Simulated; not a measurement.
## Ti₄Bi₂O₁₁: what each run costs

Cell: 17 atoms, space group C2/m, a = 7.564 Å, b = 7.564 Å, c = 10.148 Å, α = 130.92°, β = 130.92°, γ = 29.12°.

All runs are DFT with the program on 1 thread of Arm Neoverse V1 (aarch64; 8 cores open to the job, memory cap 3.0 GiB, no GPU), a shared host.

Problem. Rank the runs by wall time, shortest first.
A. relaxation of the ions, PBE, 420 eV, 7×7×4 k-points, smearing 0.02 eV
B. single point at relaxed positions, r2SCAN, 500 eV, 7×7×4 k-points, smearing 0.02 eV
C. single point, PBE, 420 eV, 7×7×4 k-points, smearing 0.02 eV

Solution. C (2 min, 1 GiB), B (4.3 min, 1.5 GiB), A (9.5 min, 1.1 GiB).
